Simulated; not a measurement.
# AlAs: ab initio molecular dynamics

The task, for AlAs: run short molecular dynamics at set temperatures.

Program: an electronic-structure code. Level of theory: DFT PBEsol, scalar-relativistic, plane waves, PAW. These are calculated values, not measurements.

**1. The starting structure**

It takes space group P6_3mc (No. 186, hexagonal). The conventional cell has a = 4.002 Å, b = 4.002 Å, c = 6.578 Å, α = 90.00°, β = 90.00°, γ = 120.00°. Al (site symmetry 3m) has 4 As at 2.45 to 2.46 Å as nearest neighbours. As (site symmetry 3m) is surrounded by 4 Al at 2.45 to 2.46 Å.

As a file:

```
Al As
1.0
    -4.00239    0.00000    6.57780
    -4.00239    0.00000   -6.57780
     4.00239   -6.93235    0.00000
Al As
8 8
Direct
  0.33367 0.33299 0.16667
  0.33367 0.33299 0.66667
  0.83367 0.83299 0.16667
  0.83367 0.83299 0.66667
  0.41701 0.91633 0.33333
  0.41701 0.91633 0.83333
  0.91701 0.41633 0.33333
  0.91701 0.41633 0.83333
  0.52099 0.14567 0.16667
  0.52099 0.14567 0.66667
  0.02099 0.64567 0.16667
  0.02099 0.64567 0.66667
  0.60433 0.72901 0.33333
  0.60433 0.72901 0.83333
  0.10433 0.22901 0.33333
  0.10433 0.22901 0.83333
```

It goes back to an entry of the Materials Project, which need not be the stable form.

The cell is taken as given, not relaxed at this level.

**2. Reference: the perfect supercell**

The input, input.yaml:

```yaml
crystal:
  lattice:
    - [-4.002394052, 0.0, 6.577805]
    - [-4.002394052, 0.0, -6.577805]
    - [4.002394052, -6.93234985, 0.0]
  atoms:
    - { symbol: Al, position: [0.3336748333, 0.3329918333, 0.1666666667] }
    - { symbol: Al, position: [0.3336748333, 0.3329918333, 0.6666666667] }
    - { symbol: Al, position: [0.8336748333, 0.8329918333, 0.1666666667] }
    - { symbol: Al, position: [0.8336748333, 0.8329918333, 0.6666666667] }
    - { symbol: Al, position: [0.4170081667, 0.9163251667, 0.3333333333] }
    - { symbol: Al, position: [0.4170081667, 0.9163251667, 0.8333333333] }
    - { symbol: Al, position: [0.9170081667, 0.4163251667, 0.3333333333] }
    - { symbol: Al, position: [0.9170081667, 0.4163251667, 0.8333333333] }
    - { symbol: As, position: [0.5209918333, 0.1456748333, 0.1666666667] }
    - { symbol: As, position: [0.5209918333, 0.1456748333, 0.6666666667] }
    - { symbol: As, position: [0.0209918333, 0.6456748333, 0.1666666667] }
    - { symbol: As, position: [0.0209918333, 0.6456748333, 0.6666666667] }
    - { symbol: As, position: [0.6043251667, 0.7290081667, 0.3333333333] }
    - { symbol: As, position: [0.6043251667, 0.7290081667, 0.8333333333] }
    - { symbol: As, position: [0.1043251667, 0.2290081667, 0.3333333333] }
    - { symbol: As, position: [0.1043251667, 0.2290081667, 0.8333333333] }
  symmetry: { detect: false }
basis:
  ecutwfc: 420
kpoints:
  mp_grid: { grid: [2, 2, 2], shift: [0.5, 0.5, 0.5] }
hamiltonian:
  xc: pbesol
scf:
  occupations: { method: gaussian, width: 0.1 }
output:
  forces: true
  stress: true
  eigenvalues: true
```

Started as:

```
dft run input.yaml --threads 4 --pin off --max-ram 5120MiB --backend cpu --events-out ev --progress --plain --runs-dir out
```

The log of the run, shortened:

```text
Warning: RAYON_NUM_THREADS=4 ignored (pool sized by the plan → 4); use --threads N
[...]
Pseudopotentials: kind: paw
Pseudopotential: Al, paw, valence charge 3, recommended cutoff 420 eV (normal), Al.paw
Pseudopotential: As, paw, valence charge 15, recommended cutoff 420 eV (normal), As.paw
Functional definition: PBEsol
[...]
Crystal: 16 atoms, lattice volume = 365.015 Å³
Basis set: ecut = 420 eV, 7151 PW (Γ), exchange–correlation on 108×108×108 points (8 copies of the dense FFT grid, shifted against one another)
Bands: 88, of which v1, the nominal top of the filled ones, is band 72 counted from 1 (71 counted from 0)
Symmetry: 1 space group operations
k-points: 4 of 8 (time reversal used)
[...]
SCF iter   1: F=—  HF=-42707.728210 eV  |F-HF|=—  |Δ(HF+E_count)|=         —  Δρ=3.03e-3  dr2=5.63e-2  ethr=1.77e-3  ⟨swp⟩=7.5  Hψ=1456  notcnv=0
[...]
SCF iter   7: F=-42707.711867 eV  HF=-42707.711867 eV  |F-HF|=5.28e-8  |Δ(HF+E_count)|=   9.44e-7  Δρ=2.79e-6  dr2=4.75e-8  ethr=6.94e-11  ⟨swp⟩=9.0  Hψ=1367  notcnv=0
[...]
SCF converged after 7 iterations
Free energy (F): -42707.711867 eV
[...]
E sigma→0 (E₀):  -42707.711867 eV
Fermi energy:    7.020512 eV
[...]
--- Forces (eV/Å), atoms counted from 1 ---
  atom   1  Al     0.00000050    -0.01700428    -0.00082610
  atom   2  Al     0.00000540    -0.01698353    -0.00081804
  atom   3  Al    -0.00000036    -0.01701053    -0.00081918
  atom   4  Al    -0.00000548    -0.01698389    -0.00082115
  atom   5  Al     0.00000674     0.01698966    -0.00081405
  atom   6  Al    -0.00000242     0.01700409    -0.00083011
  atom   7  Al    -0.00000673     0.01699224    -0.00081454
  atom   8  Al     0.00000238     0.01699616    -0.00082295
[...]
--- Stress (GPa, compression-positive) ---
        0.622361       0.000000       0.000000
        0.000000      -0.761171      -0.000000
        0.000000      -0.000000       0.062299
  P = ⅓ Tr σ = -0.0255 GPa (-0.255 kbar)
--- Band table (eV) ---
[...]
```

Run time: 4.2 s. Hardware: 4 threads of an Arm CPU, shared host; peak memory 0.85 GiB.

**3. Molecular dynamics, 800 K**

37 steps of 3 fs with a Langevin thermostat and barostat, velocities drawn for 800 K, at 1.02 times the reference volume, target pressure 2 GPa.

Changes to input.yaml since step 2:

```diff
@@ -2,5 +2,5 @@
   lattice:
-    - [-4.002394052, 0.0, 6.577805]
-    - [-4.002394052, 0.0, -6.577805]
-    - [4.002394052, -6.93234985, 0.0]
+    - [-4.0289007454, 0.0, 6.6213678921]
+    - [-4.0289007454, 0.0, -6.6213678921]
+    - [4.0289007454, -6.9782607896, 0.0]
   atoms:
@@ -22,3 +22,2 @@
     - { symbol: As, position: [0.1043251667, 0.2290081667, 0.8333333333] }
-  symmetry: { detect: false }
 basis:
@@ -30,3 +29,5 @@
 scf:
-  occupations: { method: gaussian, width: 0.1 }
+  occupations: { method: fermi_dirac, width: 0.0689 }
+  lower_state_search: "off"
+  convergence: { dr2_threshold: 1.0e-07 }
 output:
@@ -34,2 +35,10 @@
   stress: true
-  eigenvalues: true
+md:
+  timestep: 3.0
+  n_steps: 37
+  ensemble: npt_langevin
+  temperature: 800.0
+  initial_velocities: maxwell_boltzmann
+  seed: 57249
+  friction: 0.05
+  pressure: 2.0
```

Started as:

```
dft run input.yaml --threads 4 --pin off --max-ram 5120MiB --backend cpu --events-out ev --progress --plain --runs-dir out
```

The log of the run, shortened:

```text
Warning: md: disabling space-group detection — thermal motion breaks the input geometry's symmetry, so no spatial operation reduces the k-mesh or symmetrises the density; time reversal is kept, so that k and −k are solved as one point where they differ and the mesh holds both, and exact [...]
Warning: md.ensemble: scf.convergence.dr2_threshold = 1e-7 eV (the SCF's general default) is looser than the 8e-8 eV advised for a trajectory that moves its cell on the stress, at its friction, temperature and timestep (5e-9 eV for each atom of the cell: 16). What an SCF threshold leaves [...]
Warning: RAYON_NUM_THREADS=4 ignored (pool sized by the plan → 4); use --threads N
[...]
[... 4 set-up lines as earlier in the session ...]
[...]
Crystal: 16 atoms, lattice volume = 372.316 Å³
Basis set: ecut = 420 eV (smoothed over ±3.0 %; plane waves to 437.0 eV, density to 1747.9 eV), 7733 PW (Γ), exchange–correlation on 108×108×120 points (8 copies of the dense FFT grid, shifted against one another)
Bands: 88, of which v1, the nominal top of the filled ones, is band 72 counted from 1 (71 counted from 0)
[... 1 set-up line as earlier in the session ...]
k-points: 4 of 8 (time reversal used)
[...]
SCF iter   1: F=—  HF=-42707.695561 eV  |F-HF|=—  |Δ(HF+E_count)|=         —  Δρ=3.04e-3  dr2=5.84e-2  ethr=1.77e-3  ⟨swp⟩=7.2  Hψ=1513  notcnv=0
[...]
md step     0: t =     0.00 fs  T =   750.0 K  F+E_penalty+E_count = -42707.67878341 eV  E_kin = 1.551120 eV  conserved = -42701.88813756 eV  P_inst = -0.9505 GPa  V = 372.3158 Å³  selection 1  (7 SCF iters)
[...]
md step     2: t =     6.00 fs  T =   661.2 K  F+E_penalty+E_count = -42707.56647837 eV  E_kin = 1.367471 eV  conserved = -42701.88944941 eV  P_inst = -0.8549 GPa  V = 371.9945 Å³  selection 1  (6 SCF iters)
[...]
md step     3: t =     9.00 fs  T =   632.2 K  F+E_penalty+E_count = -42707.43673970 eV  E_kin = 1.307450 eV  conserved = -42701.88773698 eV  P_inst = -0.7384 GPa  V = 371.8826 Å³  selection 1  (6 SCF iters)
```

**4. The log goes on: dynamics (npt_langevin) at 800 K, volume x 1.02**

Output, continued, shortened:

```text
md step     4: t =    12.00 fs  T =   553.8 K  F+E_penalty+E_count = -42707.30108464 eV  E_kin = 1.145253 eV  conserved = -42701.88566418 eV  P_inst = -0.6494 GPa  V = 371.8022 Å³  selection 1  (6 SCF iters)
[...]
md step    12: t =    36.00 fs  T =   587.4 K  F+E_penalty+E_count = -42706.87644992 eV  E_kin = 1.214938 eV  conserved = -42701.88783390 eV  P_inst = -0.1159 GPa  V = 370.4245 Å³  selection 1  (6 SCF iters)
[...]
md step    20: t =    60.00 fs  T =   988.5 K  F+E_penalty+E_count = -42706.78832083 eV  E_kin = 2.044355 eV  conserved = -42701.88799743 eV  P_inst = 0.6195 GPa  V = 367.3204 Å³  selection 1  (7 SCF iters)
[...]
md step    28: t =    84.00 fs  T =   647.6 K  F+E_penalty+E_count = -42706.50466768 eV  E_kin = 1.339392 eV  conserved = -42701.88774101 eV  P_inst = -0.2579 GPa  V = 369.1447 Å³  selection 1  (6 SCF iters)
[...]
  atom   4  Al     0.30097984    -0.82972581    -0.40326562
  atom   5  Al    -0.71395898     0.28648881     0.72851139
  atom   6  Al     0.51971959    -0.16828553     0.05365198
  atom   7  Al     0.19425389    -0.31952377     0.30515939
  atom   8  Al    -0.17836165    -0.51117499    -0.05472910
[...]
--- Stress (GPa, compression-positive) ---
        0.598562      -0.171562       0.300489
       -0.171562      -2.392366      -0.256006
        0.300487      -0.256005       0.805495
  P = ⅓ Tr σ = -0.3294 GPa (-3.294 kbar)
--- MD trajectory: 37 steps, t = 0.0 → 111.0 fs ---
  final state: T = 819.7 K   F+E_penalty+E_count = -42706.58783732 eV   E_kin = 1.695361 eV
  conserved energy: peak-to-peak 8.087e-3 eV (5.055e-4 eV/atom) over 111.0 fs
  cell: V = 366.5622 Å³ at the end; means of 38 rows, the approach among them: V = 369.3349 Å³, P_inst = -0.0882 GPa
  mean static stress (GPa): xx 0.7058  yy -1.8998  zz -0.3939  yz 0.0641  xz 0.1367  xy 0.1342
  the result is of one more SCF, on plane waves selected at the last cell: its energy does not rank with the rows'
```

Wall time 2.7 min (4 threads of an Arm CPU, shared host); peak memory 0.98 GiB.

**5. Traces and frames**

Every 2 steps (energy changes from step 0; pressure with its kinetic part):

| time (fs) | T (K) | potential (meV/atom) | pressure (GPa) |
| --- | --- | --- | --- |
| 0.0 | 750 | 0.0 | -0.9 |
| 6.0 | 661 | 7.0 | -0.9 |
| 12.0 | 554 | 23.6 | -0.6 |
| 18.0 | 481 | 34.2 | -0.5 |
| 24.0 | 542 | 43.3 | -0.3 |
| 30.0 | 463 | 49.0 | -0.3 |
| 36.0 | 587 | 50.1 | -0.1 |
| 42.0 | 974 | 54.0 | 0.4 |
| 48.0 | 884 | 57.3 | 0.4 |
| 54.0 | 885 | 58.6 | 0.6 |
| 60.0 | 988 | 55.7 | 0.6 |
| 66.0 | 816 | 48.6 | 0.3 |
| 72.0 | 877 | 47.4 | 0.1 |
| 78.0 | 812 | 55.9 | -0.2 |
| 84.0 | 648 | 73.4 | -0.3 |
| 90.0 | 726 | 85.2 | -0.1 |
| 96.0 | 850 | 81.2 | -0.1 |
| 102.0 | 781 | 72.2 | -0.1 |
| 108.0 | 780 | 65.5 | 0.0 |

Frames as positions (Å) and forces (eV/Å):

```xyz
16
Lattice="-4.015 0.000 6.599 -4.015 0.000 -6.599 4.015 -6.955 0.000" Properties=species:S:1:pos:R:3:forces:R:3 pbc="T T T" time_fs=75.0 T_K=781
Al   -2.136   -1.068   -0.086    0.415   -0.588    0.898
Al   -0.003   -4.538   -0.189   -0.082    0.045    0.817
Al   -5.970   -1.167    0.176   -0.876    0.536   -0.738
Al   -4.211   -4.632    0.179    1.611    0.098    0.022
Al   -3.960   -2.629   -3.229   -0.316    0.600   -0.294
Al   -1.922   -5.790   -3.204   -0.665   -1.367    0.285
Al   -3.989   -2.170    3.316    0.055   -0.335    0.255
Al   -2.037   -5.666    3.260    0.693   -1.096    0.158
As   -1.896   -1.274    2.515    0.108    0.617   -0.492
As    0.086   -4.873    2.371   -0.156    0.487   -0.254
As   -2.071   -1.190   -4.025   -0.076    0.296    0.481
As   -0.034   -4.616   -3.942    0.028    1.006   -0.826
As   -4.123   -2.356   -0.757    0.546   -0.235   -0.245
As   -1.986   -5.757   -0.743   -1.043   -0.195    0.310
As   -0.039   -2.198   -0.799    0.187    0.425   -0.019
As    2.004   -5.711   -0.861   -0.429   -0.294   -0.357
16
Lattice="-4.008 0.000 6.587 -4.008 0.000 -6.587 4.008 -6.942 0.000" Properties=species:S:1:pos:R:3:forces:R:3 pbc="T T T" time_fs=111.0 T_K=820
Al   -2.216   -1.088    0.125    0.395    0.164   -0.779
Al    0.026   -4.451   -0.056   -1.209    0.203   -0.351
Al   -6.076   -1.133    0.249    0.838    0.467   -1.280
Al   -4.194   -4.566    0.197    0.301   -0.830   -0.403
Al   -3.891   -2.619   -3.315   -0.714    0.286    0.729
Al   -2.021   -5.918   -3.129    0.520   -0.168    0.054
Al   -3.988   -2.174    3.319    0.194   -0.320    0.305
Al   -2.018   -5.683    3.270   -0.178   -0.511   -0.055
As   -1.804   -1.206    2.509   -0.741   -0.484    0.310
As    0.113   -4.890    2.412   -0.610    0.468   -0.455
As   -2.129   -1.169   -4.007    0.992    0.367    0.885
As   -0.101   -4.649   -3.978    0.132    0.710    0.262
As   -4.133   -2.409   -0.759    0.086    1.055   -0.319
As   -2.222   -5.784   -0.750    0.988    0.517    1.011
As   -0.022   -1.944   -0.727   -1.143   -1.385   -0.589
As    1.907   -5.670   -0.896    0.150   -0.540    0.676
```

Pair distribution functions g(r) over the second half, up to half the cell's height:

| r (Å) | Al-As |
| --- | --- |
| 2.15 | 0.0 |
| 2.25 | 0.4 |
| 2.35 | 4.9 |
| 2.45 | 10.7 |
| 2.55 | 6.7 |
| 2.65 | 1.2 |
| 2.75 | 0.2 |
| 2.85 | 0.0 |
| 2.95 | 0.0 |

**6. Results**

| quantity | value |
| --- | --- |
| mean temperature, second half (800 K run) | 793 K, spread 97 K |
| mean pressure, second half (800 K run) | 0.0 GPa |
| mean potential energy above the perfect cell (800 K run) | 67 meV/atom |
| mean volume, second half (800 K run) | 23.00 Å³/atom |
| mean square move, first to last frame (800 K run) | Al 0.05, As 0.05 Å² |

Over the second half of the 800 K run the temperature averages 793 K, with a standard deviation of 97 K. Runs this short are not equilibrated, so the means are rough.
